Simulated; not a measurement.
## ReSe2 under changes of volume

One of the cells (20.683 Å³/atom); the others are scaled copies at fixed shape and fractional positions:

```xyz
12
Lattice="6.6065 0.0000 0.0000 -3.2505 5.8811 0.0000 -1.7332 -1.2021 6.3880" Properties=species:S:1:pos:R:3 pbc="T T T"
Re   -1.4743    3.4930    3.2304
Re    3.0970    1.1860    3.1576
Re    1.4531    3.4964    3.2342
Re    0.1697    1.1826    3.1537
Se   -3.2875    4.8131    1.8595
Se    4.9103   -0.1341    4.5284
Se   -3.3100    2.8169    4.9698
Se    4.9327    1.8621    1.4181
Se   -0.0416    2.8296    4.9647
Se    1.6643    1.8494    1.4232
Se    0.0158    4.8131    1.8595
Se    1.6070   -0.1341    4.5284
```

```yaml
Program: an electronic-structure code
Functional: BLYP
Dispersion: D3(BJ)
Potentials_or_basis: built-in PAW
Cutoff: "420 eV (not typed: the program's choice for these potentials)"
k_mesh: 5 × 5 × 4
Occupations: fermi-dirac, width 0.05 eV
Spin: no spin polarisation
```

| volume (Å³/atom) | energy over the lowest point (meV/atom) | pressure (GPa) | gap on the mesh (eV) | largest force (eV/Å) |
| --- | --- | --- | --- | --- |
| 19.442 | 109.77 | 17.6 | 0.77 | 5.290 |
| 19.856 | 69.65 | 13.5 | 0.76 | 4.645 |
| 20.269 | 39.58 | 9.8 | 0.75 | 4.049 |
| 20.683 | 18.54 | 6.5 | 0.74 | 3.500 |
| 21.096 | ? | ? | ? | ? |
| 21.510 | 0.00 | 0.9 | 0.71 | 2.533 |
| 21.924 | 0.93 | -1.5 | 0.70 | 2.113 |

**Question.** What does the run at 21.096 Å³/atom give?

**Answer.** Energy over the lowest point 5.62 meV/atom; pressure 3.5 GPa; gap on the mesh 0.72 eV; largest force 2.995 eV/Å.

Worked out: A Birch-Murnaghan fit of order 3 (a polynomial in V^(-2/3)) to the other rows has its minimum at 21.65 Å³/atom with B0 = V·E''(V) = 128 GPa and B' = 4.5 at fixed shape and positions, which overstates the stiffness. It gives 5.63 meV/atom at 21.096 Å³/atom, against the run's 5.62, and -dE/dV = 3.5 GPa, against 3.5. A straight line through the other rows of the gap, of slope -0.599 eV per unit of ln V, gives 0.72 eV, against the run's 0.72.

Energies are extrapolated to zero smearing.

Caveats: odd divisions of the mesh miss points on the zone boundary, where band edges often lie, so the gap on the mesh can be too wide; spin-orbit coupling is left out, which moves the levels of the heavy elements; the PAW data sets come from PBE, with cores solved anew for the run's functional, which leaves a small shift of forces and pressure; forces of over 1 eV/Å show positions far from the minimum, so gaps and moduli don't describe the material at rest.

A mesh can miss the band edges.

Cost: 7 timed runs behind this (BLYP+D3(BJ) single point; inputs of 12 atoms) needed 34 to 41 s of wall time each (median 36 s), on 2 threads of Arm Neoverse V2. Launch command: `dft run input.yaml --threads 2 --pin off --max-ram 5120MiB --backend cpu --events-out ev --progress --plain --runs-dir out`. The hosts were shared, and the program was a development build.
